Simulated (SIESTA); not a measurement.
**TiNi under changes of volume**

One of the cells (13.340 Å³/atom); the others are scaled copies at fixed shape and fractional positions:

```
Ni Ti
1.0
     2.98807    0.00000    0.00000
     0.00000    2.98807    0.00000
     0.00000    0.00000    2.98807
Ni Ti
1 1
Direct
  0.00000 0.00000 0.00000
  0.50000 0.50000 0.50000
```

The cell comes from a database or a generator and needn't be the stable form of this composition.

* Program: SIESTA 5.4.2
* Functional: LDA
* Potentials or basis: PseudoDojo 0.4 standard (LDA files)
* Basis: DZP (energy shift 0.003 Ry; two zetas on semicore shells)
* Grid cutoff: 800 Ry
* Energy shift: 0.003 Ry
* k mesh: 7 × 7 × 7
* Occupations: fermi-dirac, width 0.05 eV
* Spin: collinear spin, ferromagnetic start
* Starting moments: [1.0, 1.0] μB

```tsv
volume (Å³/atom)	energy over the lowest point (meV/atom)	pressure (GPa)
12.539	0.00	0.6
12.806	2.47	-3.4
13.073	11.31	-7.0
13.340	25.84	-10.3
13.606	45.50	-13.1
13.873	69.59	-15.6
14.140	?	?
```

Task: What does the run at 14.140 Å³/atom give?

Result: Energy over the lowest point 97.70 meV/atom; pressure -17.9 GPa.

Worked out: A Birch-Murnaghan fit of order 3 (a polynomial in V^(-2/3)) to the other rows has its minimum at 12.58 Å³/atom with B0 = V·E''(V) = 200 GPa and B' = 4.5. It gives 97.77 meV/atom at 14.140 Å³/atom, against the run's 97.70, and -dE/dV = -18.0 GPa, against -17.9.

Energies are extrapolated to zero smearing.

Caveats: short orbitals over semicore shells can move pressures by several GPa; the basis of atomic orbitals isn't converged, which shifts pressures, moduli and gaps.

Cost: 7 timed runs behind this (LDA single point; inputs of 2 atoms) needed 98 s to 1.9 min of wall time each (median 1.7 min), on one thread of AMD EPYC 9R45 (Zen 5). Launch command of the longest: `siesta TiNi.fdf > TiNi.out 2>&1`. The hosts were shared with other jobs, which can slow a run.
